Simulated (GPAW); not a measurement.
Crystal: TePb.

```
Pb Te
1.0
     0.00000    3.23100    3.23100
     3.23100    0.00000    3.23100
     3.23100    3.23100    0.00000
Pb Te
1 1
Direct
  0.00000 0.00000 0.00000
  0.50000 0.50000 0.50000
```

```yaml
Program: GPAW 26.7.0
Task: relaxation of cell and atoms
Functional: PBEsol
Dispersion: D3(BJ)
Potentials_or_basis: PAW data sets generated in the run's folder for this functional
Cutoff: 600 eV
Basis: pw
k_mesh: 7 × 7 × 7
Occupations: fermi-dirac, width 0.05 eV
Spin: no spin polarisation
```

At the start: pressure -2.6 GPa; volume 33.73 Å³/atom.

Task: Where does the relaxation end?

Result: Over 4 steps the energy falls by 16.9 meV/atom and the volume is 31.78 Å³/atom (-5.8 %); space group Fm-3m (No. 225, to 0.05 Å).

Step by step:
```csv
step,energy change (eV),largest force (eV/Å),pressure (GPa),volume (Å³)
1,0.0000,0.0000,-2.62,67.46
2,-0.0118,0.0000,-2.16,66.67
3,-0.0336,0.0000,0.21,63.27
4,-0.0338,0.0000,-0.01,63.55
```

Final structure:
```xyz
2
Lattice="0.0000 3.1674 3.1674 3.1674 0.0000 3.1674 3.1674 3.1674 0.0000" Properties=species:S:1:pos:R:3 pbc="T T T"
Pb    0.0000    0.0000    0.0000
Te    3.1674    3.1674    3.1674
```

Caveat: the real-space grid changes only in steps as the cell moves.

Run time: the PBEsol+D3(BJ) cell relaxation behind this (2 atoms in its input) took 78 s of wall time on one thread of Arm Neoverse V1. The host was shared with other jobs.
